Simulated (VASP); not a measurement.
A run of VASP 6.6.1 is set up as follows.

INCAR

```
SYSTEM = SnP
ALGO     = Fast           ! electronic algorithm
EDIFF    = 1E-6           ! SCF threshold, eV
ENCUT    = 520            ! plane-wave cutoff, eV
GGA      = PE             ! functional
ISIF     = 2              ! what is computed and relaxed
ISMEAR   = -1             ! smearing method
LASPH    = .True.         ! aspherical terms in the spheres
LCHARG   = .False.        ! write CHGCAR
LREAL    = .False.        ! projectors in reciprocal space
LWAVE    = .False.        ! write WAVECAR
NBANDS   = 16             ! bands
NELM     = 100            ! most SCF steps
PREC     = Accurate       ! precision mode
SIGMA    = 0.05           ! smearing width, eV
```

Contents of KPOINTS:

```
k-points
0
Gamma
  13 13 13
  0 0 0
```

File POSCAR:

```
SnP
1.0
   -1.9155000000      1.9155000000      2.9815000000
    1.9155000000     -1.9155000000      2.9815000000
    1.9155000000      1.9155000000     -2.9815000000
Sn P
1 1
Direct
    0.0000000000      0.0000000000      0.0000000000
    0.4280000000      0.4280000000      0.0000000000
```

Potentials or basis: VASP PAW PBE potentials, release 64 (Sn_d, P).

Run with:

```sh
$ cat potpaw_PBE.64/Sn_d/POTCAR potpaw_PBE.64/P/POTCAR > POTCAR
$ mpirun -np 1 vasp_std > vasp.out
```

(1) Predict the largest force.

(2) Estimate the pressure.

Results:

(1) 0.403 eV/Å.

(2) 3.1 GPa.

Run time: the PBE single point behind this (2 atoms in its input) took 77 s of wall time on one MPI rank of Intel Xeon 6975P-C (Granite Rapids). The host was shared with other jobs, which can slow a run.
